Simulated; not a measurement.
Runs of the program on SiO2. Symmetry: P3_121, No. 152, trigonal system. The conventional cell has a = 4.915 Å, b = 4.915 Å, c = 5.431 Å, α = 90.00°, β = 90.00°, γ = 120.00°. Around Si (site symmetry 2) lie 4 O at 1.61 to 1.62 Å. Around O (site symmetry 1) lie 2 Si at 1.61 to 1.62 Å. The cell comes from a database or a generator and needn't be the stable form of this composition.

```csv
task,level,potentials or basis,cell,cutoff (eV),points for each segment of the path,gap on the mesh (eV),pressure (GPa),largest force (eV/Å)
single point,PBE,built-in PAW,as given,800,-,5.95,5.5,0.28
band structure,PBEsol,built-in PAW,as given,420,10,5.83,2.6,0.18
relaxation of cell and atoms,BLYP,built-in PAW,relaxed,420,-,5.60,0.0,-
band structure,PBE,NC,as given,1240,10,(b),(a),0.28
```

Alike in all rows: no spin polarisation; k mesh 6 × 6 × 5; smearing fermi-dirac 0.05 eV.

Question: Fill in the values left out.

Answer: (a) 5.6; (b) 5.96.

Caveats: odd divisions of the mesh miss points on the zone boundary, where band edges often lie, so the gap on the mesh can be too wide (some runs); the PAW data sets come from PBE, with cores solved anew for the run's functional, which leaves a small shift of forces and pressure (some runs); the plane-wave basis is chosen anew once the cell has moved, so the energies of steps on either side of that aren't comparable (some runs).

A k mesh can miss the band edges.

Wall-clock times with 9 atoms in the input: PBE single point, 5.4 s; PBEsol band structure, 21 s; BLYP cell relaxation, 46 s; PBE band structure, 57 s. They ran on 4 threads of Arm Neoverse V1. Launch command: `dft run input.yaml --threads 4 --pin off --max-ram 11264MiB --backend cpu --events-out ev --progress --plain --runs-dir out`. This isn't a like-for-like benchmark. The hosts were shared, so the times are rough. The program was a development build.
